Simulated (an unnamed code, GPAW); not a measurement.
## PBE, HSE06 against experiment: the band gap of 7 crystals

Computed band gap (eV) beside measured values. Gaps hold for the cell as given (a database cell, not always the measured one). They are the smaller of the mesh's gap and, where one was run, the band path's. † marks indirect gaps read on the mesh alone; where an edge lies between its points they come out too high, by up to a few tenths of an eV. Brackets give the space group and the cell's volume in Å³ per atom. Spin polarisation and spin-orbit coupling are off unless named.

- PBE: unnamed code (all-electron LAPW, scalar-relativistic) for MgO, PbSe, SiC, BN, PbTe, GaAs; GPAW (GPAW PAW data sets (gpaw-data 1.2.1)) for C; cutoff 600 eV for plane waves; k meshes of 343 to 1331 points
- HSE06: unnamed code (PAW datasets made for the crystal); cutoffs 270 to 600 eV; k meshes of 216 to 1000 points

| crystal | measured | T (K) | PBE | HSE06 |
| --- | --- | --- | --- | --- |
| MgO (Fm-3m; 9.22) | 7.77 | 295 | ? | 6.61 |
| PbSe (Fm-3m; 28.67) | 0.28 | 300 | 0.29 | 0.68 |
| SiC (F-43m; 10.35) | 2.42 | - | 1.36† | 2.23† |
| BN (F-43m; 5.96) | 6.4 | 300 | 4.46† | 5.77† |
| PbTe (Fm-3m; 33.73) | 0.19 | 4 | 0.73 | 1.11 |
| GaAs (F-43m; 22.59) | 1.52 | 1 | ? | 1.43 |
| C (Fd-3m; 5.67) | 5.47 | 300 | ? | 5.32† |

Measured values are compiled from printed reference works, often rounded. A dash under T means that the source gives none. Measured gaps of wide-gap crystals can be optical edges, which lie under the fundamental gap.

What would PBE give where the table is open?

MgO 4.86; GaAs 0.52; C 4.17† eV. Over all rows, as printed, its mean signed error is -1.09 eV and its mean absolute error 1.25 eV. Semilocal Kohn-Sham gaps usually fall short of quasiparticle gaps. The runs are for a static lattice, while the measurements hold temperature and zero-point motion. No column holds spin-orbit coupling, which bears on the band edges of PbSe, PbTe, GaAs and lowers the gaps of lead salts by tenths of an eV. Exact exchange on meshes of this size isn't fully converged. Semilocal gaps of lead salts at or over the measured ones come from the missing coupling. Columns can differ in programs, potentials, basis sets, cutoffs, meshes, task and smearing within a row, which adds scatter of its own. Where several set-ups ran one level, the entry is one near their median; a run lay far from it for MgO, GaAs, BN, PbTe.

Wall-clock times, where recorded: PBE single point in the unnamed code (2 atoms), 7.8 s; PBE band structure in the unnamed code (4 runs, 2 atoms), 6.2 to 41 s each; PBE phonon run in the unnamed code, 30 s; HSE06 single point in the unnamed code (6 runs, 2 atoms), 2.2 to 23 min each. They ran on one thread of various AMD EPYC, Arm Neoverse and Intel Xeon processors. The times give a sense of scale, and aren't a controlled comparison. The hosts were shared, and the unnamed code was a development build.
